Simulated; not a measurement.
Sr₂HN: zone-centre modes

The calculation used DFT PBEsol, scalar-relativistic, plane waves, PAW. The runs took a 420 eV cutoff, a Γ-centred 12×12×12 mesh and Gaussian smearing (0.05 eV). No spin polarisation.

Zero of the scan (relaxed at this level; it needn't be the usual structure):

```
Sr H N
1.0
     1.88307    1.08719    6.24333
    -1.88307    1.08719    6.24333
     0.00000   -2.17438    6.24333
Sr H N
2 1 1
Direct
  0.76096 0.76096 0.76096
  0.23904 0.23904 0.23904
  0.00000 0.00000 0.00000
  0.50000 0.50000 0.50000
```

Harmonic modes by finite displacements of 0.02 Å, without the LO–TO term.

Question: At this geometry, is the structure stable against these modes?

Answer: Yes: no mode is imaginary beyond 10 cm⁻¹, and only the three translations lie near zero.

Question: List the wavenumbers in cm⁻¹.

Answer: 0, 0, 0, 107, 107, 201, 243, 243, 350, 499, 499, 699.

Cost: 1 run of about 2.8 core-minutes, on Arm Neoverse V2 (shared hosts).